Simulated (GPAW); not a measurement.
Runs of GPAW 26.7.0 on SiC (Moissanite 3C). The structure is cubic, space group F-43m (No. 216). The conventional cell has a = 4.358 Å, b = 4.358 Å, c = 4.358 Å, α = 90.00°, β = 90.00°, γ = 90.00°. Si (site symmetry -43m) is surrounded by 4 C at 1.89 Å. C (site symmetry -43m) has 4 Si at 1.89 Å as nearest neighbours. 

```csv
task,level,potentials or basis,k mesh,cutoff (eV),smearing,response ecut,frequency,extrapolate,vertex,qp bands,grid spacing,gap on the mesh (eV),V0 of scaled cells (Å³/atom),B0 (GPa)
equation of state,AM05+D4,"PAW data sets generated in the run's folder for this functional, pw",10 × 10 × 10,800,fermi-dirac 0.05 eV,-,-,-,-,-,-,-,10.27,225
equation of state,PBEint,"PAW data sets generated in the run's folder for this functional, pw",10 × 10 × 10,800,fermi-dirac 0.05 eV,-,-,-,-,-,-,-,(a),218
band structure,PBE,"GPAW PAW data sets (gpaw-data 1.2.1), fd",10 × 10 × 10,-,fermi-dirac 0.05 eV,-,-,-,-,-,0.16 Å,1.35,-,-
equation of state,revPBE,"the program's PAW data sets (release 1.2.1) made for this functional, pw",10 × 10 × 10,800,fermi-dirac 0.05 eV,-,-,-,-,-,-,-,10.69,(b)
band structure,r2SCAN,"GPAW PAW data sets (gpaw-data 1.2.1), pw",10 × 10 × 10,800,fermi-dirac 0.05 eV,-,-,-,-,-,-,1.74,-,-
```

Alike in all rows: no spin polarisation; cell as given.

Q: Fill in the values left out.

A: (a) 10.48; (b) 206.

Caveats: the PAW data sets were made with another functional, which shifts forces and pressure a little (some runs).

Wall time of the runs with 2 atoms in the input: r2SCAN band structure, 38 s; PBEint equation of state, 43 s; revPBE equation of state, 46 s; PBE band structure, 47 s; AM05+D4 equation of state, 52 s. They ran on one thread of Intel Xeon 6975P-C (Granite Rapids). This isn't a like-for-like benchmark. The hosts were shared with other jobs.
